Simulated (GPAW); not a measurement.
## HgF2: relaxation of cell and atoms with PBEsol

The system is HgF2.

```
Hg F
1.0
     0.00000    2.77000    2.77000
     2.77000    0.00000    2.77000
     2.77000    2.77000    0.00000
Hg F
1 2
Direct
  0.00000 0.00000 0.00000
  0.75000 0.75000 0.75000
  0.25000 0.25000 0.25000
```

```json
{"Program": "GPAW 26.7.0", "Task": "relaxation of cell and atoms", "Functional": "PBEsol", "Potentials or basis": "PAW data sets generated in the run's folder for this functional", "Cutoff": "800 eV", "Basis": "pw", "k mesh": "8 × 8 × 8", "Occupations": "fermi-dirac, width 0.05 eV", "Spin": "no spin polarisation", "Target pressure": "10 GPa", "Maxiter": "150", "Optimizer": "BFGS", "Fmax": "0.02 eV/Å", "Max steps": "60", "Convergence": "density=1e-05 forces=0.0001"}
```

```json
{
  "Relaxed volume": "13.02 Å³/atom",
  "Relaxed cell": "a = 3.808 Å, b = 3.808 Å, c = 3.808 Å, α = 60.00°, β = 60.00°, γ = 60.00°",
  "Space group after relaxing (to 0.05 Å)": "Fm-3m (No. 225)",
  "Energy change on relaxing (the enthalpy is what falls)": "+40.0 meV/atom",
  "Ionic steps": "4",
  "Pressure after relaxing": "9.9 GPa",
  "Band gap on the k mesh": "0.93 eV, direct"
}
```

The path:
```csv
step,energy change (eV),largest force (eV/Å),pressure (GPa),volume (Å³)
1,0.0000,0.0000,-0.97,42.51
2,0.0046,0.0000,0.51,41.92
3,0.1490,0.0000,11.41,38.67
4,0.1201,0.0000,9.86,39.05
```

Final structure:
```
CELL_PARAMETERS angstrom
0.00000 2.69281 2.69281
2.69281 0.00000 2.69281
2.69281 2.69281 0.00000
ATOMIC_POSITIONS crystal
Hg 0.00000 0.00000 0.00000
F 0.75000 0.75000 0.75000
F 0.25000 0.25000 0.25000
```

Levels at points of the mesh, in eV from the valence-band top:
```tsv
k point	band 12	band 13	band 14	band 15	band 16	band 17	band 18	band 19	band 20
(0.00, 0.00, 0.00)	-1.97	-1.97	0.00	0.00	0.00	0.93	11.80	11.80	11.80
(0.50, 0.50, 0.00)	-3.16	-2.91	-1.51	-0.36	-0.36	5.76	8.70	11.41	13.40
(0.50, 0.50, 0.50)	-3.07	-2.85	-2.85	-0.15	-0.15	5.05	8.09	13.73	13.73
```

Run time: 94 s on 1 thread of Arm Neoverse V2, with other jobs on the host, peak memory 0.22 GiB.

Caveat: the real-space grid changes only in steps as the cell moves; spin-orbit coupling is left out, which moves the levels of the heavy elements.
